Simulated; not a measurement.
Here is a calculation.

Contents of input.yaml:

```yaml
crystal:
  lattice:
    - [3.536, 0.0, 0.0]
    - [-1.768, 3.0622658278, 0.0]
    - [0.0, 0.0, 6.004]
  atoms:
    - { symbol: Se, position: [0.6666666667, 0.3333333333, 0.7448] }
    - { symbol: Se, position: [0.3333333333, 0.6666666667, 0.2552] }
    - { symbol: Ti, position: [0.0, 0.0, 0.0] }
hamiltonian:
  xc: hf
  pseudopotentials: { kind: paw }
kpoints:
  mp_grid: { grid: [5, 5, 3] }
  band_path:
    path:
      - [[0.0, 0.0, 0.0], [0.5, 0.0, 0.0], [0.3333333333, 0.3333333333, 0.0], [0.0, 0.0, 0.0], [0.0, 0.0, 0.5], [0.5, 0.0, 0.5], [0.3333333333, 0.3333333333, 0.5], [0.0, 0.0, 0.5]]
      - [[0.5, 0.0, 0.5], [0.5, 0.0, 0.0]]
      - [[0.3333333333, 0.3333333333, 0.0], [0.3333333333, 0.3333333333, 0.5]]
    npoints: 4
scf:
  occupations: { method: fermi_dirac, width: 0.05 }
  n_extra_bands: 7
output:
  forces: true
  stress: true
  eigenvalues: true
  fatbands: false
```

Potentials or basis: built-in PAW.

Launch:

```bash
$ dft run input.yaml --threads 2 --pin off --max-ram 5632MiB --backend cpu --events-out ev --progress --plain --runs-dir out
```

Q: Estimate the band gap on the k mesh.

A: 5.79 eV, indirect (least direct gap 6.56 eV).

Q: Estimate the largest force.

A: 0.614 eV/Å.

Levels at the corners of the path, in eV from the valence-band top:
| point | band 19 | band 20 | band 21 | band 22 | band 23 | band 24 | band 25 | band 26 |
| --- | --- | --- | --- | --- | --- | --- | --- | --- |
| Γ | -4.55 | -0.44 | 0.00 | 0.00 | 6.56 | 6.56 | 7.17 | 9.13 |
| M | -4.71 | -4.68 | -4.50 | -2.90 | 5.82 | 8.18 | 8.69 | 9.51 |
| K | -6.52 | -4.60 | -4.60 | -4.48 | 7.86 | 7.86 | 7.99 | 8.91 |
| Γ | -4.55 | -0.44 | 0.00 | 0.00 | 6.56 | 6.56 | 7.17 | 9.13 |
| A | -4.47 | -4.25 | -0.28 | -0.28 | 6.60 | 6.60 | 7.92 | 9.60 |
| L | -4.86 | -4.78 | -2.60 | -2.41 | 5.66 | 7.84 | 8.97 | 9.55 |
| H | -6.59 | -5.37 | -4.04 | -4.04 | 8.14 | 8.22 | 8.22 | 9.11 |
| A | -4.47 | -4.25 | -0.28 | -0.28 | 6.60 | 6.60 | 7.92 | 9.60 |
| L | -4.86 | -4.78 | -2.60 | -2.41 | 5.66 | 7.84 | 8.97 | 9.55 |
| M | -4.71 | -4.68 | -4.50 | -2.90 | 5.82 | 8.18 | 8.69 | 9.51 |
| K | -6.52 | -4.60 | -4.60 | -4.48 | 7.86 | 7.86 | 7.99 | 8.91 |
| H | -6.59 | -5.37 | -4.04 | -4.04 | 8.14 | 8.22 | 8.22 | 9.11 |

Caveat: the k mesh misses the band edges, so the gap on the mesh is wider than the one along the path; the PAW data sets come from PBE, with cores solved anew for the run's functional, which leaves a small shift of forces and pressure.

Cost: the HF band structure behind this (3 atoms in its input) took 4.2 min of wall time on 2 threads of Arm Neoverse V1, with a peak memory of 1.1 GiB. The host was shared, and the program was a development build.
